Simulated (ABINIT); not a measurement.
# AlPt (Pm-3m) in ABINIT: equation of state

How stiff is AlPt in PBE, and what volume does it want? The cell is scaled to several volumes.

Program: ABINIT 10.8.3 (patched build). These are calculated values, not measurements. Logs are shortened: lines on timing, memory, paths and dates and some standing lists are left out, and cuts for length are marked. The log counts tension as positive stress, the text compression.

## 1. Starting point

It takes space group Pm-3m (No. 221, cubic). The conventional cell has a = 3.092 Å, b = 3.092 Å, c = 3.092 Å, α = 90.00°, β = 90.00°, γ = 90.00°. Around Pt (site symmetry m-3m) lie 8 Al at 2.68 Å. Al (site symmetry m-3m) has 8 Pt at 2.68 Å as nearest neighbours.

Measurements of this composition are mostly on another form, of space group No. 198.

## 2. Equation of state, PBE

run.abi

```
# Datasets: one volume each
ndtset 7
getwfk -1
scalecart1 3*0.9795861087
scalecart2 3*0.9864848297
scalecart3 3*0.9932883884
scalecart4 3*1.0000000000
scalecart5 3*1.0066227096
scalecart6 3*1.0131594038
scalecart7 3*1.0196128224

# Pseudopotentials
pp_dirpath "./"
pseudos "Pt.GGA_PBE-JTH.xml, Al.GGA_PBE-JTH.xml"

# Structure
acell 5.8421752417 5.8421752417 5.8421752417
rprim
     1.0000000000     0.0000000000     0.0000000000
     0.0000000000     1.0000000000     0.0000000000
     0.0000000000     0.0000000000     1.0000000000
ntypat 2
znucl 78 13
natom 2
typat 1 2
xred
     0.5000000000     0.5000000000     0.5000000000
     0.0000000000     0.0000000000     0.0000000000

# Plane-wave basis
ecut 16.0
pawecutdg 32.0

# k points
kptopt 1
ngkpt 9 9 9
nshiftk 1
shiftk 0.0 0.0 0.0

# Exchange and correlation
ixc 11

# Bands and occupations
nband 11
occopt 3
tsmear 0.00183747

# SCF cycle
nstep 100
tolvrs 1.0e-9

# Output
iomode 3
prtwf 1
prtden 0
prteig 0
prtebands 0
enunit 1
```

Potentials or basis: JTH PAW PBE v2.0.

Started as:

```console
abinit run.abi > log 2>&1
```

run.abo:

```text
.Version 10.8.3 of ABINIT
 DATASET    1 : space group Pm -3 m (#221); Bravais cP (primitive cubic)
================================================================================
 Values of the parameters that define the memory need for DATASET  1.
     intxc =       0    ionmov =       0      iscf =      17    lmnmax =      18
     lnmax =       6     mgfft =      24  mpssoang =       3    mqgrid =    3001
     natom =       2  nloc_mem =       2    nspden =       1   nspinor =       1
    nsppol =       1      nsym =      48    n1xccc =       1    ntypat =       2
    occopt =       3   xclevel =       2
       mpw =         586          nfft =       13824          nkpt =          35
 PAW method is used; the additional fine FFT grid is defined by:
   mgfftf=        30    nfftf =     27000
================================================================================
================================================================================
[... 71 lines left out ...]
 DATASET    7 : space group Pm -3 m (#221); Bravais cP (primitive cubic)
================================================================================
 Values of the parameters that define the memory need for DATASET  7.
     intxc =       0    ionmov =       0      iscf =      17    lmnmax =      18
     lnmax =       6     mgfft =      24  mpssoang =       3    mqgrid =    3001
     natom =       2  nloc_mem =       2    nspden =       1   nspinor =       1
    nsppol =       1      nsym =      48    n1xccc =       1    ntypat =       2
    occopt =       3   xclevel =       2
       mpw =         660          nfft =       13824          nkpt =          35
 PAW method is used; the additional fine FFT grid is defined by:
   mgfftf=        32    nfftf =     32768
================================================================================
================================================================================

--------------------------------------------------------------------------------
------------- Echo of variables that govern the present computation ------------
--------------------------------------------------------------------------------
 -outvars: echo values of preprocessed input variables --------
            acell      5.8421752417E+00  5.8421752417E+00  5.8421752417E+00 Bohr
              amu      1.95080000E+02  2.69815390E+01
             ecut      1.60000000E+01 Hartree
           enunit           1
           getwfk          -1
              ixc          11
           jdtset        1    2    3    4    5    6    7
         kptrlatt        9    0    0      0    9    0      0    0    9
          kptrlen1     5.15062234E+01
          kptrlen2     5.18689552E+01
          kptrlen3     5.22266835E+01
          kptrlen4     5.25795772E+01
          kptrlen5     5.29277964E+01
          kptrlen6     5.32714931E+01
          kptrlen7     5.36108111E+01
            natom           2
            nband          11
           ndtset           7
            ngfft          24      24      24
          ngfftdg1         30      30      30
          ngfftdg2         30      30      30
          ngfftdg3         30      30      30
          ngfftdg4         30      30      30
          ngfftdg5         30      30      30
          ngfftdg6         32      32      32
          ngfftdg7         32      32      32
             nkpt          35
            nstep         100
             nsym          48
           ntypat           2
           occopt           3
        pawecutdg      3.20000000E+01 Hartree
         pawxcdev           0
           prtden           0
        prtebands           0
           prteig           0
            rprim1     9.7958610870E-01  0.0000000000E+00  0.0000000000E+00
                       0.0000000000E+00  9.7958610870E-01  0.0000000000E+00
                       0.0000000000E+00  0.0000000000E+00  9.7958610870E-01
            rprim2     9.8648482970E-01  0.0000000000E+00  0.0000000000E+00
                       0.0000000000E+00  9.8648482970E-01  0.0000000000E+00
                       0.0000000000E+00  0.0000000000E+00  9.8648482970E-01
            rprim3     9.9328838840E-01  0.0000000000E+00  0.0000000000E+00
                       0.0000000000E+00  9.9328838840E-01  0.0000000000E+00
                       0.0000000000E+00  0.0000000000E+00  9.9328838840E-01
            rprim4     1.0000000000E+00  0.0000000000E+00  0.0000000000E+00
                       0.0000000000E+00  1.0000000000E+00  0.0000000000E+00
                       0.0000000000E+00  0.0000000000E+00  1.0000000000E+00
            rprim5     1.0066227096E+00  0.0000000000E+00  0.0000000000E+00
                       0.0000000000E+00  1.0066227096E+00  0.0000000000E+00
                       0.0000000000E+00  0.0000000000E+00  1.0066227096E+00
            rprim6     1.0131594038E+00  0.0000000000E+00  0.0000000000E+00
                       0.0000000000E+00  1.0131594038E+00  0.0000000000E+00
                       0.0000000000E+00  0.0000000000E+00  1.0131594038E+00
            rprim7     1.0196128224E+00  0.0000000000E+00  0.0000000000E+00
                       0.0000000000E+00  1.0196128224E+00  0.0000000000E+00
                       0.0000000000E+00  0.0000000000E+00  1.0196128224E+00
          spgroup         221
           tolvrs      1.00000000E-09
           tsmear      1.83747000E-03 Hartree
            typat      1  2
           useylm           1
           xangst1     1.5142177570E+00  1.5142177570E+00  1.5142177570E+00
                       0.0000000000E+00  0.0000000000E+00  0.0000000000E+00
           xangst2     1.5248816136E+00  1.5248816136E+00  1.5248816136E+00
                       0.0000000000E+00  0.0000000000E+00  0.0000000000E+00
           xangst3     1.5353983710E+00  1.5353983710E+00  1.5353983710E+00
                       0.0000000000E+00  0.0000000000E+00  0.0000000000E+00
           xangst4     1.5457729990E+00  1.5457729990E+00  1.5457729990E+00
                       0.0000000000E+00  0.0000000000E+00  0.0000000000E+00
           xangst5     1.5560102046E+00  1.5560102046E+00  1.5560102046E+00
                       0.0000000000E+00  0.0000000000E+00  0.0000000000E+00
           xangst6     1.5661144500E+00  1.5661144500E+00  1.5661144500E+00
                       0.0000000000E+00  0.0000000000E+00  0.0000000000E+00
           xangst7     1.5760899703E+00  1.5760899703E+00  1.5760899703E+00
                       0.0000000000E+00  0.0000000000E+00  0.0000000000E+00
            xcart1     2.8614568557E+00  2.8614568557E+00  2.8614568557E+00
                       0.0000000000E+00  0.0000000000E+00  0.0000000000E+00
            xcart2     2.8816086242E+00  2.8816086242E+00  2.8816086242E+00
                       0.0000000000E+00  0.0000000000E+00  0.0000000000E+00
            xcart3     2.9014824153E+00  2.9014824153E+00  2.9014824153E+00
                       0.0000000000E+00  0.0000000000E+00  0.0000000000E+00
            xcart4     2.9210876208E+00  2.9210876208E+00  2.9210876208E+00
                       0.0000000000E+00  0.0000000000E+00  0.0000000000E+00
            xcart5     2.9404331359E+00  2.9404331359E+00  2.9404331359E+00
                       0.0000000000E+00  0.0000000000E+00  0.0000000000E+00
            xcart6     2.9595273924E+00  2.9595273924E+00  2.9595273924E+00
                       0.0000000000E+00  0.0000000000E+00  0.0000000000E+00
            xcart7     2.9783783936E+00  2.9783783936E+00  2.9783783936E+00
                       0.0000000000E+00  0.0000000000E+00  0.0000000000E+00
             xred      5.0000000000E-01  5.0000000000E-01  5.0000000000E-01
                       0.0000000000E+00  0.0000000000E+00  0.0000000000E+00
            znucl       78.00000   13.00000

================================================================================

 chkinp: Checking input parameters for consistency, jdtset=   1.

 chkinp: Checking input parameters for consistency, jdtset=   2.
[... 46 lines left out ...]
 getcut: wavevector=  0.0000  0.0000  0.0000  ngfft=  30  30  30
         ecut(hartree)=     32.000   => boxcut(ratio)=   2.05856

--- Pseudopotential description ------------------------------------------------
- pspini: atom type   1  psp file is ./Pt.GGA_PBE-JTH.xml
 Pseudopotential format is: paw10
 basis_size (lnmax)=  6 (lmn_size= 18), orbitals=   0   0   1   1   2   2
 Spheres core radius: rc_sph= 2.51621648
 Shapefunction is SIN type: shapef(r)=[sin(pi*r/rshp)/(pi*r/rshp)]**2
 Radius for shape functions =  2.25451594
 Compensation charge density is not taken into account in XC energy/potential

- pspini: atom type   2  psp file is ./Al.GGA_PBE-JTH.xml
 Pseudopotential format is: paw10
 basis_size (lnmax)=  4 (lmn_size=  8), orbitals=   0   0   1   1
 Spheres core radius: rc_sph= 1.90363307
 Shapefunction is SIN type: shapef(r)=[sin(pi*r/rshp)/(pi*r/rshp)]**2
 Radius for shape functions =  1.60786206
 Compensation charge density is not taken into account in XC energy/potential

   3.67127309E+02                                ecore*ucvol(ha*bohr**3)
--------------------------------------------------------------------------------

[... 1319 lines left out ...]
-Cartesian components of stress tensor (GPa)         [Pressure= -9.8370E+00 GPa]
- sigma(1 1)=  9.83695543E+00  sigma(3 2)=  0.00000000E+00
- sigma(2 2)=  9.83695543E+00  sigma(3 1)=  0.00000000E+00
- sigma(3 3)=  9.83695543E+00  sigma(2 1)=  0.00000000E+00

== END DATASET(S) ==============================================================
================================================================================

 -outvars: echo values of variables after computation  --------
            acell      5.8421752417E+00  5.8421752417E+00  5.8421752417E+00 Bohr
           etotal1    -2.9192793237E+01
           etotal2    -2.9194211769E+01
           etotal3    -2.9194994135E+01
           etotal4    -2.9195210766E+01
           etotal5    -2.9194923843E+01
           etotal6    -2.9194179905E+01
           etotal7    -2.9193043534E+01
            fcart1    -0.0000000000E+00 -0.0000000000E+00 -0.0000000000E+00
                      -0.0000000000E+00 -0.0000000000E+00 -0.0000000000E+00
            fcart2    -0.0000000000E+00 -0.0000000000E+00 -0.0000000000E+00
                      -0.0000000000E+00 -0.0000000000E+00 -0.0000000000E+00
            fcart3    -0.0000000000E+00 -0.0000000000E+00 -0.0000000000E+00
                      -0.0000000000E+00 -0.0000000000E+00 -0.0000000000E+00
            fcart4    -0.0000000000E+00 -0.0000000000E+00 -0.0000000000E+00
                      -0.0000000000E+00 -0.0000000000E+00 -0.0000000000E+00
            fcart5    -0.0000000000E+00 -0.0000000000E+00 -0.0000000000E+00
                      -0.0000000000E+00 -0.0000000000E+00 -0.0000000000E+00
[... 38 lines left out ...]
                       0.0000000000E+00  0.0000000000E+00  0.0000000000E+00
           xangst1     1.5142177570E+00  1.5142177570E+00  1.5142177570E+00
                       0.0000000000E+00  0.0000000000E+00  0.0000000000E+00
           xangst2     1.5248816136E+00  1.5248816136E+00  1.5248816136E+00
                       0.0000000000E+00  0.0000000000E+00  0.0000000000E+00
           xangst3     1.5353983710E+00  1.5353983710E+00  1.5353983710E+00
                       0.0000000000E+00  0.0000000000E+00  0.0000000000E+00
           xangst4     1.5457729990E+00  1.5457729990E+00  1.5457729990E+00
                       0.0000000000E+00  0.0000000000E+00  0.0000000000E+00
           xangst5     1.5560102046E+00  1.5560102046E+00  1.5560102046E+00
                       0.0000000000E+00  0.0000000000E+00  0.0000000000E+00
           xangst6     1.5661144500E+00  1.5661144500E+00  1.5661144500E+00
                       0.0000000000E+00  0.0000000000E+00  0.0000000000E+00
           xangst7     1.5760899703E+00  1.5760899703E+00  1.5760899703E+00
                       0.0000000000E+00  0.0000000000E+00  0.0000000000E+00
             xred      5.0000000000E-01  5.0000000000E-01  5.0000000000E-01
                       0.0000000000E+00  0.0000000000E+00  0.0000000000E+00
 Calculation completed.
```

It took 96 s on 1 thread of Arm Neoverse V1, shared host; peak memory 0.13 GiB.

What came out:

```
Equilibrium volume                      : 14.75 Å³/atom
Bulk modulus                            : 188 GPa
Pressure derivative of the bulk modulus : 4.8
```

Energy against volume, from the lowest point:
| volume (Å³/atom) | energy (meV/atom) |
| --- | --- |
| 13.888 | 32.89 |
| 14.183 | 13.59 |
| 14.478 | 2.95 |
| 14.774 | 0.00 |
| 15.069 | 3.90 |
| 15.365 | 14.03 |
| 15.660 | 29.49 |

Caveat: pressures at fixed basis lie under the slope of the energies.
